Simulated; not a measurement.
CsI: energy along a strain

CsI, Pm-3m, a = 4.567 Å (as given, not relaxed at this level: 0.8 GPa). The program: PBE, PAW, 420 eV, Γ-centred 6×6×6 mesh on 2 atoms, Gaussian smearing 0.05 eV; no spin polarisation. Cell vectors (Å): 4.567 0.000 0.000; 0.000 4.567 0.000; 0.000 0.000 4.567. The cell is strained by x per cent times the pattern (0 0 0 0 1 0) in the order xx yy zz yz xz xy (engineering shears), with fractional coordinates held. y is the free energy over the start, V0 = 47.619 Å³/atom. Symmetry makes y even in x.

```
x (%) y (meV/atom)
-4.00             ?
-2.00          0.41
 0.00          0.00
 0.50          0.03
 1.00          0.10
 1.50          0.23
 2.50          0.64
 3.00          0.92
 3.50          1.26
```

Problem. Fit y = c2 x² + c4 x⁴ to the other rows, get the stiffness along the pattern, and predict the missing energy.

Solution. Least squares on the rows shown. y = 0.1018 x² + 7.793×10⁻⁵ x⁴. The clamped-ion stiffness p·C·p = 2 × 1.018 eV × 160.2 / 47.619 Å³ = 6.8 GPa, which is C55 in these axes (C44 of the cubic crystal) (second derivative at the start, which stands under stress). At x = -4.00 the fit asked for gives 1.65 meV/atom. The run gave 1.65 meV/atom, the same to the digits shown.

Run times: 9 of the runs behind this (PBE single point; inputs of 2 atoms) needed 2.5 to 5.6 s of wall time each (median 4.2 s), on one thread of Arm Neoverse V2. Launch command: `dft run input.yaml --threads 1 --pin off --max-ram 2560MiB --backend cpu --events-out ev --progress --plain --runs-dir out`. The hosts were shared with other jobs. The program was a development build.
